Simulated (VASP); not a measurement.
Sb2Au:

```
Au Sb
1.0
     0.00000    3.32800    3.32800
     3.32800    0.00000    3.32800
     3.32800    3.32800    0.00000
Au Sb
1 2
Direct
  0.00000 0.00000 0.00000
  0.75000 0.75000 0.75000
  0.25000 0.25000 0.25000
```

```yaml
Program: VASP 6.6.1
Task: relaxation of cell and atoms
Functional: TPSS
Potentials_or_basis: VASP PAW PBE potentials, release 64 (Au, Sb)
Cutoff: 600 eV
k_mesh: 7 × 7 × 7
Occupations: gaussian, width 0.05 eV
Spin: no spin polarisation
```

At the start: pressure 7.4 GPa; volume 24.57 Å³/atom.

**Question.** How do energy, volume and symmetry change on relaxing?

**Answer.** Over 3 steps the energy falls by 43.5 meV/atom and the volume is 26.63 Å³/atom (+8.4 %); space group Fm-3m (No. 225, to 0.05 Å).

The path:
```csv
step,energy change (eV),largest force (eV/Å),pressure (GPa),volume (Å³)
1,0.0000,0.0000,7.43,73.72
2,-0.0158,0.0000,-5.02,86.56
3,-0.1306,0.0000,-0.06,79.90
```

Final structure:
```yaml
crystal:
  lattice:
    - [0.00000, 3.41851, 3.41851]
    - [3.41851, 0.00000, 3.41851]
    - [3.41851, 3.41851, 0.00000]
  atoms:
    - { symbol: Au, position: [0.00000, 0.00000, 0.00000] }
    - { symbol: Sb, position: [0.75000, 0.75000, 0.75000] }
    - { symbol: Sb, position: [0.25000, 0.25000, 0.25000] }
```

Caveat: the PAW data sets were made with another functional, which shifts forces and pressure a little.

Timing: the TPSS cell relaxation behind this (3 atoms in its input) took 7.1 min on one MPI rank of Intel Xeon Platinum 8259CL (Skylake/Cascade Lake). The command was `mpirun -np 1 vasp_std > vasp.out`. The host was shared with other jobs, which can slow a run.
